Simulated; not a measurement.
Runs of the program on CuI (Marshite). It takes space group F-43m (No. 216, cubic). Conventional cell: a = 6.063 Å, b = 6.063 Å, c = 6.063 Å, α = 90.00°, β = 90.00°, γ = 90.00°. I (site symmetry -43m) has 4 Cu at 2.63 Å as nearest neighbours. Cu (site symmetry -43m) has 4 I at 2.63 Å as nearest neighbours.

```csv
task,level,potentials or basis,spin,cell,k mesh,cutoff (eV),smearing,basis error allowed,gap on the mesh (eV),pressure (GPa),relaxed volume (Å³/atom)
band structure,RPBE,"all-electron LAPW, scalar-relativistic",off,as given,8 × 8 × 8,283,fermi-dirac 0.05 eV,0.001 eV/atom,(c),(a),-
relaxation of cell and atoms,PBE,"all-electron LAPW, scalar-relativistic",off,relaxed,8 × 8 × 8,-,fermi-dirac 0.05 eV,0.001 eV/atom,1.10,0.0,28.07
relaxation of cell and atoms,RPBE,"all-electron LAPW, scalar-relativistic",off,relaxed,8 × 8 × 8,-,fermi-dirac 0.05 eV,0.001 eV/atom,(b),0.0,29.69
single point,LDA,"all-electron LAPW, scalar-relativistic",off,as given,8 × 8 × 8,283,gaussian 0.02 eV,0.001 eV/atom,0.94,-4.4,-
single point,PBE,"all-electron LAPW, scalar-relativistic",off,as given,8 × 8 × 8,283,gaussian 0.014 eV,0.001 eV/atom,1.12,0.3,-
elastic constants,LDA,"all-electron LAPW, scalar-relativistic",off,as given,6 × 6 × 6,305,fermi-dirac 0.05 eV,0.001 eV/atom,0.94,-4.4,-
single point,PBE,"all-electron LAPW, scalar-relativistic",off,as given,5 × 5 × 5,248,fermi-dirac 0.03 eV,0.003 eV/atom,1.12,0.4,-
relaxation of cell and atoms,RPBE+D3(BJ),"all-electron LAPW, scalar-relativistic",off,relaxed,8 × 8 × 8,-,fermi-dirac 0.05 eV,0.001 eV/atom,1.75,0.0,23.64
relaxation of cell and atoms,BLYP+D3(BJ),"all-electron LAPW, scalar-relativistic",off,relaxed,8 × 8 × 8,-,fermi-dirac 0.05 eV,0.001 eV/atom,1.28,0.0,26.71
band structure,PBE,"all-electron LAPW, scalar-relativistic",off,as given,8 × 8 × 8,283,fermi-dirac 0.05 eV,0.001 eV/atom,1.12,0.3,-
band structure,PBE,"all-electron LAPW, relativistic spinors","SOC, no magnetisation",as given,6 × 6 × 6,283,fermi-dirac 0.05 eV,0.001 eV/atom,0.97,0.4,-
```

**Question.** Fill in the values left out.

**Answer.** (a) 2.4; (b) 1.11; (c) 1.26.

Caveats: spin-orbit coupling is left out, which moves the levels of the heavy elements (some runs); the cell is more than 3 GPa from zero pressure, which shifts response properties (some runs); the volume moved by over 15 % (some runs); the volume moved by -15 % from the deposited cell, more than functionals usually miss (some runs).

A k mesh can miss the band edges, and rows without SOC leave out spin-orbit coupling on I.

Timing: 11 timed runs behind this (inputs of 2 atoms) took 6.5 s to 3.3 min of wall time each (median 34 s), on one thread of Arm Neoverse V1. For example: PBE single point (2 runs), 6.5 to 20 s each; RPBE band structure, 27 s; PBE cell relaxation, 34 s; BLYP+D3(BJ) cell relaxation, 37 s; RPBE+D3(BJ) cell relaxation, 66 s; LDA elastic-constant run, 3.3 min. Launch command: `dft run input.yaml --threads 1 --pin off --max-ram 3072MiB --backend cpu --events-out ev --progress --plain --runs-dir out`. The times give a sense of scale, and aren't a controlled comparison. The hosts were shared, and the program was a development build.
